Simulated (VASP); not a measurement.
The system is TePd.

```
Te Pd
1.0
     4.15210    0.00000    0.00000
    -2.07605    3.59582    0.00000
     0.00000    0.00000    5.67190
Te Pd
2 2
Direct
  0.66667 0.33333 0.75000
  0.33333 0.66667 0.25000
  0.00000 0.00000 0.50000
  0.00000 0.00000 0.00000
```

| Quantity | Value |
| --- | --- |
| Program | VASP 6.6.1 |
| Task | relaxation of cell and atoms |
| Functional | LDA |
| Potentials or basis | VASP PAW LDA potentials, release 64 (Te, Pd) |
| Cutoff | 600 eV |
| k mesh | 6 × 6 × 4 |
| Occupations | fermi-dirac, width 0.05 eV |
| Spin | no spin polarisation |

At the start: pressure -3.4 GPa; volume 21.17 Å³/atom.

How do energy, volume and symmetry change on relaxing?

Over 6 steps the energy falls by 7.6 meV/atom and the volume is 20.56 Å³/atom (-2.9 %); space group P6_3/mmc (No. 194, to 0.05 Å).

The path:
```csv
step,energy change (eV),largest force (eV/Å),pressure (GPa),volume (Å³)
1,0.0000,0.0000,-3.42,84.68
2,0.0147,0.0000,5.00,79.26
3,-0.0285,0.0000,0.09,82.18
4,-0.0284,0.0000,-0.03,82.23
5,-0.0300,0.0000,-0.06,82.24
6,-0.0304,0.0000,-0.08,82.25
```

Final structure:
```yaml
crystal:
  lattice:
    - [4.13407, 0.00000, 0.00000]
    - [-2.06703, 3.58021, 0.00000]
    - [0.00000, 0.00000, 5.55688]
  atoms:
    - { symbol: Te, position: [0.66667, 0.33333, 0.75000] }
    - { symbol: Te, position: [0.33333, 0.66667, 0.25000] }
    - { symbol: Pd, position: [0.00000, 0.00000, 0.50000] }
    - { symbol: Pd, position: [0.00000, 0.00000, 0.00000] }
```

Run time: the LDA cell relaxation behind this (4 atoms in its input) took 1.8 min (wall time) on 2 MPI ranks of Intel Xeon Platinum 8488C (Sapphire Rapids). Command: `mpirun -np 2 vasp_std > vasp.out`. The host was shared with other jobs.
